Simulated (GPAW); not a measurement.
# MoP (P-6m2) in GPAW: notebook

Aim: see how the results for MoP move with the level of theory and the settings. Levels: PBEsol, RPBE. Tasks: relaxation of cell and atoms, electron localisation function.

Everything below comes from runs of GPAW 26.7.0. Logs are shortened: lines on timing, memory, paths and dates and some standing lists are left out, and cuts for length are marked. The log counts tension as positive stress, the text compression.

## 1. The crystal as given

Symmetry: P-6m2, No. 187, hexagonal system. Conventional cell: a = 3.223 Å, b = 3.223 Å, c = 3.191 Å, α = 90.00°, β = 90.00°, γ = 120.00°. Mo (site symmetry -6m2) is surrounded by 6 P at 2.45 Å. P (site symmetry -6m2) has 6 Mo at 2.45 Å as nearest neighbours.

## 2. Relaxation of cell and atoms, PBEsol, target pressure 30 GPa, at which the enthalpy is minimised

The input, run.py:

```python
from ase.filters import FrechetCellFilter
from ase.io import read, write
from ase.optimize import BFGS
from ase.units import GPa
from gpaw import GPAW, PW, setup_paths

setup_paths.insert(0, '.')

atoms = read('POSCAR')

calc = GPAW(mode=PW(600),
            xc='PBEsol',
            kpts={'size': (10, 10, 8), 'gamma': True},
            occupations={'name': 'fermi-dirac', 'width': 0.05},
            nbands=20,
            convergence={'density': 1e-05, 'forces': 0.0001},
            maxiter=150,
            txt='gpaw.txt')
atoms.calc = calc
opt = BFGS(FrechetCellFilter(atoms, scalar_pressure=30 * GPa), trajectory='relax.traj', logfile='-')
done = opt.run(fmax=0.02, steps=60)
calc.write('gs.gpw')
write('result.traj', atoms)
print('Converged:', done)
print('Cell:', atoms.cell.cellpar().round(4))
print('Volume:', round(atoms.get_volume(), 4))
print(atoms.get_scaled_positions().round(5))
```

The input, POSCAR:

```
MoP
1.0
    3.2230000000      0.0000000000      0.0000000000
   -1.6115000000      2.7911998764      0.0000000000
    0.0000000000      0.0000000000      3.1910000000
Mo P
1 1
Direct
    0.0000000000      0.0000000000      0.0000000000
    0.3333333333      0.6666666667      0.5000000000
```

Potentials or basis: PAW data sets generated in the run's folder for this functional, pw.

Launch:

```bash
gpaw-setup -f PBEsol Mo P
OMP_NUM_THREADS=1 python run.py
```

gpaw.txt:

```text
__  _  _
 | _ |_)|_||  |
 |__||  | ||/\| - 26.7.0

Input parameters:
  mode=PW(ecut=600.0),
  convergence={'density': 1e-05, 'forces': 0.0001},
  kpts=MonkhorstPack(size=(10, 10, 8), gamma=True),
  maxiter=150,
  nbands=20,
  occupations=Occupations(name='fermi-dirac', width=0.05),
  xc=XC(name='PBEsol')

Diagonalizing LCAO Hamiltonian
Converting LCAO to pw mode

         P

       Mo

Atoms  # Å, Bohr magnetons
|   | symbol |         x |        y |        z |    initial magnetic moments |
|---|--------|-----------|----------|----------|-----------------------------|
| 0 |     Mo |  0.000000 | 0.000000 | 0.000000 | ( 0.0000,  0.0000,  0.0000) |
| 1 |      P | -0.000000 | 1.860800 | 1.595500 | ( 0.0000,  0.0000,  0.0000) |

Unit cell  # Å
| periodic |         x |        y |        z |  lengths |     angles |
|----------|-----------|----------|----------|----------|------------|
|      yes |  3.223000 | 0.000000 | 0.000000 | 3.223000 |  90.000000 |
|      yes | -1.611500 | 2.791200 | 0.000000 | 3.223000 |  90.000000 |
|      yes |  0.000000 | 0.000000 | 3.191000 | 3.191000 | 120.000000 |
[... 207 lines left out ...]
No gap
No difference between direct/indirect transitions

Stress tensor  # eV/Ang^3
|         x |         y |        z |
|-----------|-----------|----------|
|  0.019154 | -0.000000 | 0.000000 |
| -0.000000 |  0.019154 | 0.000000 |
|  0.000000 |  0.000000 | 0.026508 |

Forces  # eV/Ang
|       x |        y |       z |
|---------|----------|---------|
| 0.00000 | -0.00000 | 0.00000 |  # Mo   0
| 0.00000 |  0.00000 | 0.00000 |  # P    1

Interpolating wave functions to new cell

         P

       Mo

Atoms  # Å, Bohr magnetons
|   | symbol |         x |         y |        z |    initial magnetic moments |
|---|--------|-----------|-----------|----------|-----------------------------|
| 0 |     Mo |  0.000000 | -0.000000 | 0.000000 | ( 0.0000,  0.0000,  0.0000) |
| 1 |      P | -0.000000 |  1.821838 | 1.560916 | ( 0.0000,  0.0000,  0.0000) |

Unit cell  # Å
| periodic |         x |        y |        z |  lengths |     angles |
|----------|-----------|----------|----------|----------|------------|
|      yes |  3.155516 | 0.000000 | 0.000000 | 3.155516 |  90.000000 |
|      yes | -1.577758 | 2.732757 | 0.000000 | 3.155516 |  90.000000 |
|      yes |  0.000000 | 0.000000 | 3.121831 | 3.121831 | 120.000000 |
[... 209 lines left out ...]
Stress tensor  # eV/Ang^3
|         x |         y |         z |
|-----------|-----------|-----------|
| -0.075928 |  0.000000 |  0.000000 |
|  0.000000 | -0.075928 |  0.000000 |
|  0.000000 |  0.000000 | -0.096710 |

Forces  # eV/Ang
|        x |        y |       z |
|----------|----------|---------|
|  0.00000 |  0.00000 | 0.00000 |  # Mo   0
| -0.00000 | -0.00000 | 0.00000 |  # P    1

Interpolating wave functions to new cell

         P

       Mo

Atoms  # Å, Bohr magnetons
|   | symbol |         x |         y |         z |    initial magnetic moments |
|---|--------|-----------|-----------|-----------|-----------------------------|
| 0 |     Mo |  0.000000 | -0.000000 | -0.000000 | ( 0.0000,  0.0000,  0.0000) |
| 1 |      P | -0.000000 |  1.785204 |  1.535272 | ( 0.0000,  0.0000,  0.0000) |

Unit cell  # Å
| periodic |         x |         y |         z |  lengths |     angles |
|----------|-----------|-----------|-----------|----------|------------|
|      yes |  3.092064 |  0.000000 | -0.000000 | 3.092064 |  90.000000 |
|      yes | -1.546032 |  2.677806 |  0.000000 | 3.092064 |  90.000000 |
|      yes | -0.000000 | -0.000000 |  3.070543 | 3.070543 | 120.000000 |

Number of symmetries: 12
Symmetry operations  # r_c * U_cc + t_c -> r_c
|    | kind |            matrix            |
|----|------|------------------------------|
|  0 |  σ   |  1, 1, 0,  0,-1, 0,  0, 0, 1 |
|  1 |  C2  |  1, 1, 0,  0,-1, 0,  0, 0,-1 |
|  2 |  E   |  1, 0, 0,  0, 1, 0,  0, 0, 1 |
|  3 |  σ   |  1, 0, 0,  0, 1, 0,  0, 0,-1 |
|  4 |  C3  |  0, 1, 0, -1,-1, 0,  0, 0, 1 |
|  5 |  S3  |  0, 1, 0, -1,-1, 0,  0, 0,-1 |
|  6 |  σ   |  0,-1, 0, -1, 0, 0,  0, 0, 1 |
|  7 |  C2  |  0,-1, 0, -1, 0, 0,  0, 0,-1 |
|  8 |  σ   | -1, 0, 0,  1, 1, 0,  0, 0, 1 |
[... 195 lines left out ...]
Stress tensor  # eV/Ang^3
|         x |         y |         z |
|-----------|-----------|-----------|
| -0.186627 |  0.000000 |  0.000000 |
|  0.000000 | -0.186627 |  0.000000 |
|  0.000000 |  0.000000 | -0.228947 |

Forces  # eV/Ang
|       x |       y |       z |
|---------|---------|---------|
| 0.00000 | 0.00000 | 0.00000 |  # Mo   0
| 0.00000 | 0.00000 | 0.00000 |  # P    1

Interpolating wave functions to new cell

         P
[... 223 lines left out ...]
Stress tensor  # eV/Ang^3
|         x |         y |         z |
|-----------|-----------|-----------|
| -0.177430 |  0.000000 |  0.000000 |
|  0.000000 | -0.177430 |  0.000000 |
|  0.000000 |  0.000000 | -0.209358 |

Forces  # eV/Ang
|        x |       y |       z |
|----------|---------|---------|
| -0.00000 | 0.00000 | 0.00000 |  # Mo   0
| -0.00000 | 0.00000 | 0.00000 |  # P    1

Interpolating wave functions to new cell

         P

       Mo

Atoms  # Å, Bohr magnetons
|   | symbol |         x |         y |         z |    initial magnetic moments |
|---|--------|-----------|-----------|-----------|-----------------------------|
| 0 |     Mo | -0.000000 | -0.000000 | -0.000000 | ( 0.0000,  0.0000,  0.0000) |
| 1 |      P | -0.000000 |  1.782842 |  1.550003 | ( 0.0000,  0.0000,  0.0000) |

Unit cell  # Å
| periodic |         x |         y |        z |  lengths |     angles |
|----------|-----------|-----------|----------|----------|------------|
|      yes |  3.087972 | -0.000000 | 0.000000 | 3.087972 |  90.000000 |
|      yes | -1.543986 |  2.674262 | 0.000000 | 3.087972 |  90.000000 |
|      yes | -0.000000 |  0.000000 | 3.100007 | 3.100007 | 120.000000 |

Number of symmetries: 12
Symmetry operations  # r_c * U_cc + t_c -> r_c
|    | kind |            matrix            |
|----|------|------------------------------|
|  0 |  σ   |  1, 1, 0,  0,-1, 0,  0, 0, 1 |
|  1 |  C2  |  1, 1, 0,  0,-1, 0,  0, 0,-1 |
|  2 |  E   |  1, 0, 0,  0, 1, 0,  0, 0, 1 |
|  3 |  σ   |  1, 0, 0,  0, 1, 0,  0, 0,-1 |
|  4 |  C3  |  0, 1, 0, -1,-1, 0,  0, 0, 1 |
|  5 |  S3  |  0, 1, 0, -1,-1, 0,  0, 0,-1 |
|  6 |  σ   |  0,-1, 0, -1, 0, 0,  0, 0, 1 |
|  7 |  C2  |  0,-1, 0, -1, 0, 0,  0, 0,-1 |
|  8 |  σ   | -1, 0, 0,  1, 1, 0,  0, 0, 1 |
[... 194 lines left out ...]
Stress tensor  # eV/Ang^3
|         x |         y |         z |
|-----------|-----------|-----------|
| -0.176595 | -0.000000 |  0.000000 |
| -0.000000 | -0.176595 |  0.000000 |
|  0.000000 |  0.000000 | -0.190576 |

Forces  # eV/Ang
|       x |       y |        z |
|---------|---------|----------|
| 0.00000 | 0.00000 | -0.00000 |  # Mo   0
| 0.00000 | 0.00000 | -0.00000 |  # P    1

Interpolating wave functions to new cell

         P

       Mo

Atoms  # Å, Bohr magnetons
|   | symbol |         x |         y |         z |    initial magnetic moments |
|---|--------|-----------|-----------|-----------|-----------------------------|
| 0 |     Mo | -0.000000 | -0.000000 | -0.000000 | ( 0.0000,  0.0000,  0.0000) |
| 1 |      P | -0.000000 |  1.778166 |  1.555257 | ( 0.0000,  0.0000,  0.0000) |

Unit cell  # Å
| periodic |         x |        y |         z |  lengths |     angles |
|----------|-----------|----------|-----------|----------|------------|
|      yes |  3.079873 | 0.000000 | -0.000000 | 3.079873 |  90.000000 |
|      yes | -1.539937 | 2.667248 |  0.000000 | 3.079873 |  90.000000 |
|      yes | -0.000000 | 0.000000 |  3.110513 | 3.110513 | 120.000000 |

Number of symmetries: 12
Symmetry operations  # r_c * U_cc + t_c -> r_c
|    | kind |            matrix            |
|----|------|------------------------------|
|  0 |  σ   |  1, 1, 0,  0,-1, 0,  0, 0, 1 |
|  1 |  C2  |  1, 1, 0,  0,-1, 0,  0, 0,-1 |
|  2 |  E   |  1, 0, 0,  0, 1, 0,  0, 0, 1 |
|  3 |  σ   |  1, 0, 0,  0, 1, 0,  0, 0,-1 |
|  4 |  C3  |  0, 1, 0, -1,-1, 0,  0, 0, 1 |
|  5 |  S3  |  0, 1, 0, -1,-1, 0,  0, 0,-1 |
|  6 |  σ   |  0,-1, 0, -1, 0, 0,  0, 0, 1 |
|  7 |  C2  |  0,-1, 0, -1, 0, 0,  0, 0,-1 |
|  8 |  σ   | -1, 0, 0,  1, 1, 0,  0, 0, 1 |
[... 194 lines left out ...]
Stress tensor  # eV/Ang^3
|         x |         y |         z |
|-----------|-----------|-----------|
| -0.183013 | -0.000000 |  0.000000 |
| -0.000000 | -0.183013 |  0.000000 |
|  0.000000 |  0.000000 | -0.184542 |

Forces  # eV/Ang
|        x |       y |       z |
|----------|---------|---------|
|  0.00000 | 0.00000 | 0.00000 |  # Mo   0
| -0.00000 | 0.00000 | 0.00000 |  # P    1

Interpolating wave functions to new cell

         P

       Mo

Atoms  # Å, Bohr magnetons
|   | symbol |         x |         y |         z |    initial magnetic moments |
|---|--------|-----------|-----------|-----------|-----------------------------|
| 0 |     Mo |  0.000000 | -0.000000 | -0.000000 | ( 0.0000,  0.0000,  0.0000) |
| 1 |      P | -0.000000 |  1.776598 |  1.555702 | ( 0.0000,  0.0000,  0.0000) |

Unit cell  # Å
| periodic |         x |        y |         z |  lengths |     angles |
|----------|-----------|----------|-----------|----------|------------|
|      yes |  3.077158 | 0.000000 | -0.000000 | 3.077158 |  90.000000 |
|      yes | -1.538579 | 2.664897 |  0.000000 | 3.077158 |  90.000000 |
|      yes | -0.000000 | 0.000000 |  3.111405 | 3.111405 | 120.000000 |

Number of symmetries: 12
Symmetry operations  # r_c * U_cc + t_c -> r_c
|    | kind |            matrix            |
|----|------|------------------------------|
|  0 |  σ   |  1, 1, 0,  0,-1, 0,  0, 0, 1 |
|  1 |  C2  |  1, 1, 0,  0,-1, 0,  0, 0,-1 |
|  2 |  E   |  1, 0, 0,  0, 1, 0,  0, 0, 1 |
|  3 |  σ   |  1, 0, 0,  0, 1, 0,  0, 0,-1 |
|  4 |  C3  |  0, 1, 0, -1,-1, 0,  0, 0, 1 |
|  5 |  S3  |  0, 1, 0, -1,-1, 0,  0, 0,-1 |
|  6 |  σ   |  0,-1, 0, -1, 0, 0,  0, 0, 1 |
|  7 |  C2  |  0,-1, 0, -1, 0, 0,  0, 0,-1 |
|  8 |  σ   | -1, 0, 0,  1, 1, 0,  0, 0, 1 |
[... 193 lines left out ...]
Stress tensor  # eV/Ang^3
|         x |         y |         z |
|-----------|-----------|-----------|
| -0.186615 |  0.000000 |  0.000000 |
|  0.000000 | -0.186615 |  0.000000 |
|  0.000000 |  0.000000 | -0.186259 |

Forces  # eV/Ang
|       x |        y |       z |
|---------|----------|---------|
| 0.00000 |  0.00000 | 0.00000 |  # Mo   0
| 0.00000 | -0.00000 | 0.00000 |  # P    1

# Writing to gs.gpw (mode='')
```

Wall time 2 min (1 thread of Arm Neoverse V2, shared host); peak memory 0.27 GiB.

What came out:

```yaml
Free_energy: -19.1202 eV
Relaxed_volume: 12.76 Å³/atom
Relaxed_cell: a = 3.077 Å, b = 3.077 Å, c = 3.111 Å, α = 90.00°, β = 90.00°, γ = 120.00°
Space_group_after_relaxing_to_0.05_Å: P-6m2 (No. 187)
Energy_change_on_relaxing_the_enthalpy_is_what_falls: +116.3 meV/atom
Ionic_steps: 7
Pressure_after_relaxing: 29.9 GPa
Band_gap_on_the_k_mesh: none (metal or under the smearing width)
```

The path:
```csv
step,energy change (eV),largest force (eV/Å),pressure (GPa),volume (Å³)
1,0.0000,0.0000,-3.46,28.71
2,0.0500,0.0000,13.27,26.92
3,0.2565,0.0000,32.16,25.42
4,0.2295,0.0000,30.13,25.55
5,0.2177,0.0000,29.04,25.60
6,0.2257,0.0000,29.40,25.55
7,0.2326,0.0000,29.88,25.51
```

Final structure:
```
CELL_PARAMETERS angstrom
3.07716 0.00000 0.00000
-1.53858 2.66490 0.00000
0.00000 0.00000 3.11140
ATOMIC_POSITIONS crystal
Mo 0.00000 0.00000 0.00000
P 0.33333 0.66667 0.50000
```

Levels at points of the mesh, in eV from the Fermi level:
```tsv
k point	band 7	band 8	band 9	band 10	band 11	band 12	band 13	band 14
(0.00, 0.00, 0.00)	-3.56	-3.56	-0.81	0.34	0.34	4.73	4.73	6.00
(0.00, 0.00, 0.50)	-2.87	-2.87	-1.98	-1.98	1.27	3.27	3.27	8.32
(0.50, 0.50, 0.00)	-4.57	-4.44	-1.08	-0.56	2.10	3.02	5.00	6.40
(0.50, 0.50, 0.50)	-5.75	-4.82	-1.14	1.82	2.01	4.12	5.91	6.47
```

Caveat: the real-space grid changes only in steps as the cell moves.

(Continued in part 2 of 2.)
